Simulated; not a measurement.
# CrBr2: single point with PBE

Crystal: CrBr2.

```xyz
3
Lattice="3.7447 -1.8311 0.0000 3.7447 1.8311 0.0000 -0.7268 0.0000 6.4659" Properties=species:S:1:pos:R:3 pbc="T T T"
Br    2.0956    0.0000    4.9579
Br    4.6669    0.0000    1.5080
Cr    0.0000    0.0000    0.0000
```

The cell is a database's computed one.

```
Program             : unnamed code
Task                : single point
Functional          : PBE
Potentials or basis : built-in PAW
Cutoff              : 420 eV (not typed: the program's choice for these potentials)
k mesh              : 8 × 8 × 4
Occupations         : gaussian, width 0.02 eV
Spin                : collinear spin, ferromagnetic start
Starting moments    : [0.0, 0.0, 3.0] μB
```

```
Pressure               : -0.2 GPa
Largest force          : 0.137 eV/Å
Band gap on the k mesh : 0.51 eV, indirect (least direct gap 0.71 eV)
Net moment             : 4.00 μB per cell
Absolute moment        : 4.19 μB per cell
Site moments           : Br -0.02; Cr +3.51 μB
```

Forces in eV/Å, atoms in the order of the input:
```
Br   0.043  0.000  0.129
Br  -0.043  0.000 -0.129
Cr   0.000  0.000  0.000
```

Stress tensor (GPa, compression positive):
```
-0.06  0.00 -0.21
 0.00 -0.48  0.00
-0.21  0.00 -0.13
```

Levels at points of the mesh, in eV from the valence-band top:
Spin up:
```csv
k point,band 13,band 14,band 15,band 16,band 17,band 18,band 19,band 20
"(0.00, 0.00, 0.00)",-1.55,-1.07,-0.94,-0.13,1.04,2.60,3.79,6.48
"(0.00, 0.00, -0.50)",-1.49,-1.07,-0.93,-0.06,1.12,3.82,3.91,6.11
"(0.00, -0.50, 0.00)",-1.20,-1.10,-0.83,-0.02,1.03,4.08,4.22,6.19
"(0.00, -0.50, -0.50)",-1.20,-1.10,-0.84,-0.09,1.06,3.93,4.15,6.68
"(-0.50, -0.50, 0.00)",-1.54,-0.88,-0.70,-0.05,1.10,4.79,5.13,6.73
"(-0.50, -0.50, -0.50)",-1.61,-0.88,-0.69,0.00,0.99,4.01,4.29,6.28
```
Spin down:
| k point | band 8 | band 9 | band 10 | band 11 | band 12 | band 13 | band 14 | band 15 | band 16 | band 17 |
| --- | --- | --- | --- | --- | --- | --- | --- | --- | --- | --- |
| (0.00, 0.00, 0.00) | -3.33 | -3.20 | -2.38 | -2.37 | -2.29 | 1.69 | 2.03 | 2.36 | 2.70 | 2.76 |
| (0.00, 0.00, -0.50) | -3.31 | -3.29 | -3.15 | -2.44 | -2.42 | 1.71 | 2.21 | 2.36 | 2.77 | 2.86 |
| (0.00, -0.50, 0.00) | -4.48 | -4.00 | -3.26 | -3.08 | -2.96 | 1.86 | 2.60 | 2.60 | 2.91 | 3.08 |
| (0.00, -0.50, -0.50) | -4.76 | -3.72 | -3.28 | -3.23 | -2.71 | 1.92 | 2.60 | 2.63 | 2.92 | 3.04 |
| (-0.50, -0.50, 0.00) | -4.32 | -3.40 | -3.38 | -3.27 | -2.85 | 1.50 | 2.64 | 2.87 | 2.90 | 3.25 |
| (-0.50, -0.50, -0.50) | -4.59 | -3.34 | -3.11 | -2.74 | -2.69 | 1.47 | 2.55 | 2.84 | 2.90 | 3.23 |

Run time: 6.2 s on 2 threads of Intel(R) Xeon(R) Platinum 8488C (Sapphire Rapids), on a shared host, peak memory 0.56 GiB.

Caveat: this functional lacks dispersion, which binds the layers, so the pressure and a relaxed spacing across them are unreliable. PBE gaps usually lie below the measured ones, often by a third to a half.
